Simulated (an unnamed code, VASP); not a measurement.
# TaAl35N36 (Ta_Al) in two plane-wave programs, part 2 of 2

Aim: how closely do two programs agree when they are given the same cell, functional and k mesh? Of the first pair: The structure shown is the start of the unnamed-code relaxation below; VASP solves that cell, so the two are compared at the walk's first step.

VASP 6.6.1 and the unnamed code.

So far: Set-up; the unnamed code: relaxation, r2SCAN.

## 3. VASP: single point, r2SCAN, start cell, pair 1

Level of this step: r2SCAN, spin-polarised from a ferromagnetic start; plane waves and PAW (Al, N, Ta_pv) (VASP).

The same cell, functional and mesh now go to VASP, with its own data sets.

Lines of VASP's logs that name or quote its potential files are left out.

Contents of INCAR:

```
SYSTEM = TaAl35N36
PREC = Accurate
ENCUT = 580
EDIFF = 1E-06
NELM = 200
ISMEAR = 0
SIGMA = 0.01
LREAL = Auto
ALGO = Normal
METAGGA = R2SCAN
LASPH = .TRUE.
NELECT = 295
NBANDS = 200
ISPIN = 2
MAGMOM = 0 0 0 0 0 0 0 0 0 0 0 0 0 0 0 0 0 0 -0 0 0 0 0 0 0 0 0 0 0 0 0 0 0 0 -0 0 0 0 -0 0.02 0 0 0 -0 0 0 0 0 0 0 0 -0.01 -0 -0 0.02 0.02 0 0 0 0 -0 0 0 0 0 0 0 0 -0 0 -0 0.3
LMAXMIX = 4
LORBIT = 11
LWAVE = .FALSE.
LCHARG = .FALSE.
ISIF = 2
ISYM = 0
NUPDOWN = 1
GGA_COMPAT = .FALSE.
LMIXTAU = .TRUE.
NCORE = 2
```

Contents of POSCAR:

```
TaAl35N36
1.0
    9.3195655359      0.0000000860      0.0000000000
   -4.6597828424      8.0709804634      0.0000000000
    0.0000000000      0.0000000000      9.9564777190
Al N Ta
35 36 1
Direct
    0.2274988729      0.1135936315      0.2469744893
    0.1049734298      0.2191468557      0.5002835481
    0.2238425365      0.1112942826      0.7544130778
    0.1132098462      0.2265469479      0.0031968415
    0.2194350806      0.4461419523      0.2530285379
    0.1139608250      0.5578544033      0.5039849575
    0.2254309521      0.4433963131      0.7460960803
    0.1152853420      0.5571294604      0.0032811082
    0.2197831011      0.7804689913      0.2467892833
    0.1095322120      0.8918704516      0.4962667662
    0.2211300999      0.7742282377      0.7536676334
    0.1106889361      0.8900446511      0.9947576120
    0.5562787131      0.1145351493      0.2536830867
    0.4411985615      0.2224412474      0.4956871435
    0.5588016161      0.1154872021      0.7530154952
    0.4429584174      0.2216092543      0.0044754061
    0.5559115046      0.4392663281      0.2495725969
    0.5573086884      0.4469720833      0.7541635920
    0.4502859893      0.5601200476      0.0002565446
    0.5599628859      0.7783070446      0.2464396616
    0.4439392297      0.8931585195      0.4969308564
    0.5520755537      0.7804126130      0.7488997827
    0.4392645753      0.8834823718      0.0004000693
    0.8865109241      0.1056943363      0.2520188435
    0.7739990206      0.2203367907      0.4956222611
    0.8895709590      0.1157684531      0.7466707816
    0.7775755299      0.2175408479      0.9969918359
    0.8907641428      0.4438869527      0.2450246030
    0.7742978116      0.5528597119      0.5036588381
    0.8845134923      0.4459391198      0.7487304457
    0.7816096324      0.5540402375      0.0018941720
    0.8883858908      0.7827252156      0.2484304259
    0.7774544399      0.8914491821      0.5039212804
    0.8855572301      0.7756854266      0.7538165817
    0.7740968660      0.8912551537      0.9987012758
    0.2264951480      0.1093852209      0.4407870056
    0.1154665140      0.2232146389      0.1937928306
    0.2271001004      0.1102468262      0.9405543069
    0.1079833110      0.2204455826      0.6860681250
    0.2235957075      0.4444700365      0.4355406724
    0.1094384529      0.5560795260      0.1857336552
    0.2270608001      0.4435676677      0.9398363823
    0.1089848230      0.5518128821      0.6943930570
    0.2241906069      0.7736757646      0.4403131432
    0.1125697981      0.8918431934      0.1859843463
    0.2181208473      0.7748963103      0.9367158008
    0.1066031422      0.8865930259      0.6938426615
    0.5548782062      0.1160630925      0.4410258451
    0.4447655552      0.2178525855      0.1877206029
    0.5511108350      0.1113797706      0.9430061780
    0.4469157882      0.2188917405      0.6921125316
    0.5551113459      0.4446049608      0.4354021696
    0.4449146607      0.5504411740      0.1903751561
    0.5525791662      0.4467669038      0.9429818722
    0.4433573794      0.5541466718      0.6855211444
    0.5503298510      0.7738985345      0.4379756700
    0.4476998178      0.8941429104      0.1878033631
    0.5592271750      0.7759739948      0.9425788180
    0.4387995522      0.8871059712      0.6922242177
    0.8932737570      0.1121675275      0.4370139845
    0.7722528100      0.2213516613      0.1918210490
    0.8894938346      0.1143416129      0.9445777177
    0.7832977933      0.2266904177      0.6920232430
    0.8867567110      0.4453525740      0.4447361934
    0.7754114328      0.5588176001      0.1924543050
    0.8856299804      0.4432259426      0.9361448158
    0.7792101074      0.5557268975      0.6855392231
    0.8884940159      0.7740653012      0.4441787673
    0.7814745515      0.8950415585      0.1903195139
    0.8882920113      0.7820245573      0.9377746090
    0.7816550554      0.8905087759      0.6864930744
    0.4456876548      0.5510233833      0.4986363793
```

Contents of KPOINTS:

```
Points of the shifted mesh
1
Reciprocal
 0.2500000000  0.2500000000  0.2500000000 1
```

PAW data sets: Al, N and Ta_pv (PBE family, release 64).

Run with:

```console
> mpirun -np 8 vasp_std
```

Numbers of over 12 decimals in the logs are rounded to 6 here.

The program printed:

```text
[banner, memory and clock lines left out]
running    8 mpi-ranks, on    1 nodes
[...]
|                                                                             |
|               ----> ADVICE to this user running VASP <----                  |
|                                                                             |
|     You enforced a specific xc type in the INCAR file but a different       |
|     [... a line on the potential file left out ...]
|     I HOPE YOU KNOW WHAT YOU ARE DOING!                                     |
|                                                                             |

 LDA part: xc-table for (None), standard interpolation
 POSCAR, INCAR and KPOINTS ok, starting setup
[...]
entering main loop
       N       E                     dE             d eps       ncg     rms          rms(c)
DAV:   1     0.124714083678E+04    0.12471E+04   -0.15313E+05   800   0.152E+03
DAV:   2    -0.739805676373E+03   -0.19869E+04   -0.19086E+04   992   0.314E+02
DAV:   3    -0.893899957015E+03   -0.15409E+03   -0.15249E+03   960   0.934E+01
DAV:   4    -0.896624553672E+03   -0.27246E+01   -0.27047E+01   960   0.129E+01
DAV:   5    -0.896680909642E+03   -0.56356E-01   -0.56250E-01   976   0.172E+00BRMIX: very serious problems
 the old and the new charge density differ
 old charge density:   296.00000 new  295.00000
    0.664E+01
DAV:   6    -0.763565571291E+03    0.13312E+03   -0.31702E+02   944   0.356E+01    0.279E+01
DAV:   7    -0.737653535119E+03    0.25912E+02   -0.19497E+01   896   0.119E+01    0.166E+01
DAV:   8    -0.760056015926E+03   -0.22402E+02   -0.91061E+00   832   0.935E+00    0.770E+00
DAV:   9    -0.733567306729E+03    0.26489E+02   -0.89545E+00   832   0.913E+00    0.266E+00
[...]
DAV:  21    -0.736483133525E+03   -0.48402E-05   -0.63345E-06   880   0.771E-03    0.333E-03
DAV:  22    -0.736483135223E+03   -0.16974E-05   -0.21389E-06   592   0.526E-03    0.169E-03
DAV:  23    -0.736483135051E+03    0.17145E-06   -0.36891E-07   480   0.197E-03
   1 F= -.73648314E+03 E0= -.73648314E+03  d E =-.216133E-31  mag=     1.0000
```

From OUTCAR (step 3):

```text
  FREE ENERGIE OF THE ION-ELECTRON SYSTEM (eV)
  ---------------------------------------------------
  free  energy   TOTEN  =      -736.4831350514 eV

  energy  without entropy=     -736.4831350514  energy(sigma->0) =     -736.48313505

 magnetization (x)
# of ion       s       p       d       tot
------------------------------------------
    1        0.000   0.000   0.000   0.000
    2        0.001   0.001   0.000   0.002
    3        0.000   0.000   0.000   0.000
    4       -0.000   0.000   0.000   0.000
    5        0.005   0.004   0.000   0.009
    6        0.003   0.003   0.000   0.006
    7        0.003   0.007   0.000   0.010
    8        0.000   0.000   0.000   0.001
    9        0.000   0.000   0.000   0.000
   10        0.000   0.000   0.000   0.000
   11        0.000   0.000   0.000   0.000
   12        0.000   0.000   0.000   0.000
   13        0.000   0.000   0.000   0.000
[...]
--------------------------------------------------
tot          0.043   0.080   0.538   0.660
```

The cell is charged against a uniform background. The PAW data sets were made with PBE, which is usual practice but a small mismatch for other functionals.

## 4. Differences

Known differences besides the potentials themselves: VASP starts from the moments at which the unnamed code ended; VASP keeps PBE cores, the unnamed code makes them for the functional; fixed occupations in the unnamed code, narrow Gaussian smearing in VASP; the cutoff is 500 eV in the unnamed code and 580 eV in VASP (PREC = Accurate, projectors in real space). Total energies have different zeros and are not compared.

Forces on 7 of the 72 atoms, those with the largest forces and the largest differences (eV/Å; atoms numbered as in POSCAR):

```tsv
atom	unnamed code x, y, z	VASP x, y, z
Al5	0.414, -0.281, -2.123	0.412, -0.279, -2.137
Al8	-0.401, -0.734, -1.910	-0.404, -0.737, -1.916
N40	-3.163, -1.325, 0.206	-3.307, -1.404, 0.159
N52	3.194, -2.229, -0.080	3.362, -2.326, -0.146
N55	0.784, 0.459, 5.042	0.783, 0.461, 5.238
N56	0.037, 3.737, -0.562	0.035, 3.902, -0.612
Ta72	-0.814, 0.578, -2.729	-0.832, 0.596, -2.735
```

The forces differ by 26 meV/Å r.m.s., which is 2.7 % of the r.m.s. force of 0.967 eV/Å (both taken over all components). Moments aren't recorded for both runs of this pair, so they may hold unlike magnetic states. The cell carries a charge of +1 e against a uniform background, so its pressure also hangs on how the neutralising background is counted, and in a defect's cell a gap may be the spacing between its levels.

## 5. The unnamed code: relaxation, r2SCAN

This run makes the geometry at which the two programs are then compared.

The structure compared here is the end of the unnamed-code relaxation.

This is the run of step 2 again, met here at its other cell.

## 6. VASP: single point, r2SCAN, relaxed atoms in a fixed cell, pair 2

The same cell, functional and mesh now go to VASP, with its own data sets.

INCAR is that of step 3.

Contents of POSCAR:

```
TaAl35N36
1.0
    9.3195655372      0.0000000854      0.0000000000
   -4.6597828426      8.0709804647      0.0000000000
    0.0000000000      0.0000000000      9.9564777200
Al N Ta
35 36 1
Direct
    0.2216755390      0.1111887410      0.2493163605
    0.1067013180      0.2194080402      0.5010657488
    0.2217249312      0.1108165850      0.7504078812
    0.1104465573      0.2213655898      0.9991805656
    0.2156557709      0.4418629175      0.2444480624
    0.1068266067      0.5571007060      0.5017496503
    0.2214952852      0.4434211804      0.7515867894
    0.1106171331      0.5566720174      0.9989459137
    0.2214997189      0.7783813716      0.2493575662
    0.1098792301      0.8896268676      0.4997872815
    0.2218125840      0.7782504408      0.7504933618
    0.1108064886      0.8891953868      0.0001187513
    0.5553738530      0.1110188767      0.2491979339
    0.4421095680      0.2140162047      0.5023506352
    0.5565010235      0.1110956938      0.7509367252
    0.4433840458      0.2205518198      0.9992116063
    0.5588043376      0.4411390830      0.2429558219
    0.5573153960      0.4431911023      0.7534682790
    0.4443952612      0.5557926042      0.0022500052
    0.5582192721      0.7845592778      0.2442103734
    0.4422944671      0.8935613623      0.5019911282
    0.5571999623      0.7791852748      0.7519592405
    0.4433363004      0.8895698594      0.9989764653
    0.8887133448      0.1115134156      0.2491923918
    0.7776827943      0.2223320521      0.4997352773
    0.8886728423      0.1118321360      0.7504462014
    0.7777404693      0.2224003262      0.0000787629
    0.8890768371      0.4446248990      0.2491472735
    0.7854055778      0.5572650856      0.5021902043
    0.8892432468      0.4436661939      0.7508350084
    0.7795122248      0.5566433778      0.9992274840
    0.8886665978      0.7782281176      0.2492999122
    0.7811088763      0.8937785330      0.5011588614
    0.8892240296      0.7783093055      0.7503765206
    0.7788620589      0.8898007640      0.9992295063
    0.2219032166      0.1129939051      0.4406849088
    0.1103483952      0.2209788876      0.1894177544
    0.2216439065      0.1111431612      0.9402746136
    0.1112730809      0.2225371838      0.6905786204
    0.2074371546      0.4403015791      0.4356262529
    0.1103640529      0.5568427462      0.1889456525
    0.2228366619      0.4453009632      0.9426158313
    0.1120608094      0.5555446858      0.6912555742
    0.2211230620      0.7785826998      0.4407930280
    0.1106810857      0.8891703787      0.1909932445
    0.2215043807      0.7785397183      0.9402036264
    0.1110212565      0.8889755230      0.6898246703
    0.5556281739      0.1112912008      0.4399267350
    0.4435118292      0.2204094917      0.1894726589
    0.5557741709      0.1115912638      0.9404495389
    0.4448202489      0.2217544144      0.6915213974
    0.5639542745      0.4346303938      0.4372459762
    0.4447134601      0.5555175025      0.1992585369
    0.5551911362      0.4448790959      0.9434532935
    0.4462518382      0.5548067014      0.6924436550
    0.5594985803      0.7933744354      0.4359162220
    0.4430764636      0.8896774618      0.1889920329
    0.5548766893      0.7774508844      0.9427659276
    0.4446265686      0.8882506267      0.6914397713
    0.8883899076      0.1117857596      0.4397440860
    0.7776993405      0.2223007921      0.1907232844
    0.8885310065      0.1116754427      0.9402416452
    0.7779483872      0.2222010086      0.6900414037
    0.8887145929      0.4442894324      0.4398368052
    0.7795537179      0.5564371088      0.1895083738
    0.8885860147      0.4443788986      0.9403915657
    0.7784634426      0.5551885285      0.6913690577
    0.8863088562      0.7775811074      0.4406880384
    0.7790731212      0.8898017478      0.1895146959
    0.8888280146      0.7783689060      0.9402709598
    0.7779108672      0.8892430255      0.6906138068
    0.4492101867      0.5533645251      0.4838211470
```

KPOINTS is that of step 3.

Run with:

```console
> mpirun -np 8 vasp_std
```

The program printed:

```text
[banner, memory and clock lines left out]
running    8 mpi-ranks, on    1 nodes
[...]
[... a notice as in an earlier step ...]

 LDA part: xc-table for (None), standard interpolation
 POSCAR, INCAR and KPOINTS ok, starting setup
[...]
entering main loop
       N       E                     dE             d eps       ncg     rms          rms(c)
DAV:   1     0.123951386023E+04    0.12395E+04   -0.15311E+05   800   0.152E+03
DAV:   2    -0.743171754668E+03   -0.19827E+04   -0.19024E+04   992   0.313E+02
DAV:   3    -0.896984243411E+03   -0.15381E+03   -0.15223E+03   960   0.931E+01
DAV:   4    -0.899721494519E+03   -0.27373E+01   -0.27181E+01   960   0.129E+01
DAV:   5    -0.899778371842E+03   -0.56877E-01   -0.56781E-01   968   0.174E+00BRMIX: very serious problems
 the old and the new charge density differ
 old charge density:   296.00000 new  295.00000
    0.601E+01
DAV:   6    -0.766841663484E+03    0.13294E+03   -0.32857E+02   944   0.353E+01    0.256E+01
DAV:   7    -0.740087974625E+03    0.26754E+02   -0.20526E+01   928   0.117E+01    0.155E+01
DAV:   8    -0.760353969928E+03   -0.20266E+02   -0.60008E+00   832   0.865E+00    0.742E+00
DAV:   9    -0.735842576603E+03    0.24511E+02   -0.69753E+00   832   0.813E+00    0.280E+00
[...]
DAV:  19    -0.739809032513E+03   -0.77809E-05   -0.43618E-06   808   0.737E-03    0.594E-03
DAV:  20    -0.739809033807E+03   -0.12933E-05   -0.36654E-07   504   0.210E-03    0.397E-03
DAV:  21    -0.739809034112E+03   -0.30562E-06   -0.88775E-07   496   0.214E-03
   1 F= -.73980903E+03 E0= -.73980903E+03  d E =-.908049E-67  mag=     1.0000
```

Hardware: 8 MPI ranks of Intel Xeon Platinum 8259CL at 2.50GHz (Skylake/Cascade Lake), shared host.

From OUTCAR (step 6):

```text
  FREE ENERGIE OF THE ION-ELECTRON SYSTEM (eV)
  ---------------------------------------------------
  free  energy   TOTEN  =      -739.8090341122 eV

  energy  without entropy=     -739.8090341122  energy(sigma->0) =     -739.80903411

 magnetization (x)
# of ion       s       p       d       tot
------------------------------------------
    1        0.000   0.000   0.000   0.000
    2        0.000   0.001   0.000   0.001
    3        0.000   0.000   0.000   0.000
    4       -0.000   0.000   0.000   0.000
    5        0.003   0.001   0.000   0.005
    6        0.002   0.002   0.000   0.004
    7        0.002   0.004   0.000   0.006
    8        0.000   0.000   0.000   0.000
    9       -0.000   0.000   0.000   0.000
   10       -0.000   0.000   0.000   0.000
   11        0.000   0.000   0.000   0.000
   12        0.000   0.000   0.000   0.000
   13        0.000   0.000   0.000   0.000
[...]
--------------------------------------------------
tot          0.026   0.069   0.619   0.714
```

The run ends at a pressure of -0.48 GPa, with forces up to 0.13 eV/Å.

## 7. Side by side

What differs besides the data sets and the points named for the pairs above, as far as they apply: site moments are counted in spheres of each program's own size. Total energies have different zeros and are not compared.

Compared:

```tsv
quantity	unnamed code	VASP	difference
total moment, fixed by the input (μB)	1.00	1.00	0.00
moment on Ta72 (μB)	0.30	0.63	-0.33
```

The largest component of a force difference here is 107 meV/Å. The cell carries a charge of +1 e against a uniform background, so its pressure also hangs on how the neutralising background is counted, and in a defect's cell a gap may be the spacing between its levels. The total moments and the pattern agree; the site moments differ because the programs count them in spheres of different size.

## 8. What came out

| Item | Value |
| --- | --- |
| r.m.s. force difference (single point, r2SCAN, start cell, pair 1) | 2.7 % of the r.m.s. force |
| r.m.s. force difference (single point, r2SCAN, relaxed atoms in a fixed cell, pair 2) | 15 meV/Å |

In words: The r.m.s. force difference is 15 meV/Å (single point, r2SCAN, relaxed atoms in a fixed cell, pair 2), beyond the 12 meV/Å picked in this series as the mark of a large difference. The data sets hold unlike numbers of valence electrons (297 in the unnamed code and 295 in VASP), so part of the differences may come from the potentials. What causes the difference of the single point, r2SCAN, relaxed atoms in a fixed cell, pair 2 pair stays open here. How closely two codes agree says nothing of how well the functional describes the real material.

[Lines on the potential files, build, host, timing and source positions are cut from VASP's logs without a mark.]

[Logs are printed without paths, hosts, clocks, repeated set-up lines and the standing remarks that a program may print on its own settings, such as how far it seeks lower states.]

[Hosts, paths, dates, database ids (printed as entryN), source tags and the programs' standing remarks are cut or masked in the printed files.]

[VASP runs that did not converge can be left out without a line of their own.]
